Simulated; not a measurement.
**H2S: clamped-ion strain scan**

Computed with an electronic-structure code, DFT LDA, scalar-relativistic, plane waves, PAW. Settings: plane waves to 420 eV, k-mesh 14×14×14 (Γ-centred), Gaussian smearing 0.15 eV. No spin polarisation. Energies are free energies at this smearing, counted from the undisturbed cell; pressure is positive in compression.

Reference structure (as given, not relaxed at this level; it stands at -17.2 GPa, and it needn't be the usual structure):

```
CELL_PARAMETERS angstrom
0.00000 2.89850 2.89850
2.89850 0.00000 2.89850
2.89850 2.89850 0.00000
ATOMIC_POSITIONS crystal
H 0.25000 0.25000 0.25000
H 0.75000 0.75000 0.75000
S 0.00000 0.00000 0.00000
```

The cell is strained by ε times the Voigt pattern (0, 0, 0, 0, 0, 1) (xx, yy, zz, yz, xz, xy; engineering shear) with fractional coordinates fixed. The cell is metallic on the mesh throughout. No H has a neighbour within 2.5 Å, far over the length of a bond, so this isn't the molecular solid and its metallic bands say nothing of the real compound. At -17 GPa the given cell is far from its own equilibrium, so these figures belong to a strongly strained crystal.

Question: Over the sampled range (-0.0200 to 0.0175), is the undisturbed cell the lowest point?

Answer: No: the energy is lower at ε = -0.0200, -0.8 in ΔE (meV/atom).

The scan:

```
      ε  ΔE (meV/atom)
-0.0200           -0.8
-0.0100           -0.2
 0.0000            0.0
 0.0025            0.0
 0.0050           -0.1
 0.0075           -0.1
 0.0125           -0.3
 0.0150           -0.5
 0.0175           -0.6
```

Cost: 9 of the runs behind this (LDA single point; inputs of 3 atoms) took 1.6 to 6.3 s of wall time each (median 6.2 s), on one thread (processor not recorded). The program was a development build.
